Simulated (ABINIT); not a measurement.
# LiO in ABINIT: convergence with smearing width

Input of the first run (smearing width 0.272 eV); the others differ in this setting and in those tied to it:

Contents of run.abi:

```
# Pseudopotentials
pp_dirpath "./"
pseudos "O.GGA_PBE-JTH.xml, Li.GGA_PBE-JTH.xml"

# Structure
acell 5.0486036529 5.0486036529 4.02867311
rprim
     1.0000000000     0.0000000000     0.0000000000
     0.0000000000     1.0000000000     0.0000000000
     0.0000000000     0.0000000000     1.0000000000
ntypat 2
znucl 8 3
natom 2
typat 1 2
xred
     0.5025760000     0.4870040000     0.4942330000
     0.0144600000     0.0163860000    -0.0179770000
chkprim 0
chksymtnons 0
tolsym 1.0e-6

# Plane-wave basis
ecut 23.0
pawecutdg 45.0
pawxcdev 0

# k points
kptopt 1
ngkpt 10 10 12
nshiftk 1
shiftk 0.0 0.0 0.0

# Exchange and correlation
ixc 11

# Bands and occupations
nband 9
occopt 4
tsmear 0.272 eV

# SCF cycle
nstep 100
tolvrs 1.0e-9

# Output
iomode 3
prtwf 0
prtden 0
prteig 0
prtebands 0
```

Potentials or basis: JTH PAW PBE v2.0.

The run is started by

```console
$ abinit run.abi > log 2>&1
```

The cell isn't the ideal one: atoms moved at random, drawn with an rms of 0.05 Å.

The cell comes from a database or a generator and needn't be the stable form of this composition.

Hardware: 1 thread of Arm Neoverse V2, on a shared host.

| smearing width | energy less the tightest run (meV/atom) | pressure (GPa) | SCF cycles | CPU time (s) | peak memory (GiB) |
| --- | --- | --- | --- | --- | --- |
| 0.272 eV | -0.72 | -1.52 | 9 | 54 | 0.16 |
| 0.2 eV | -0.17 | -1.53 | 9 | 54 | 0.16 |
| 0.136 eV | 0.06 | -1.56 | 9 | 53 | 0.16 |
| 0.1 eV | 0.04 | -1.57 | 9 | 53 | 0.16 |
| 0.05 eV | -0.05 | -1.53 | 10 | 58 | 0.16 |
| 0.025 eV | -0.02 | -1.52 | 10 | 58 | 0.16 |
| 0.01 eV | 0.00 | -1.50 | 10 | 58 | 0.16 |

Against the tightest run, the energy stays within 1 meV/atom from 0.272 eV on; the pressure stays within 0.1 GPa from 0.272 eV on. Narrower smearing needs a denser k mesh, so at a fixed mesh the narrowest width isn't the most accurate. The tightest run that finished is the yardstick and may itself not be fully converged.

Caveat, for the tightest run too: an odd number of electrons without spin polarisation forces a metal; a magnetic or distorted state may lie lower.
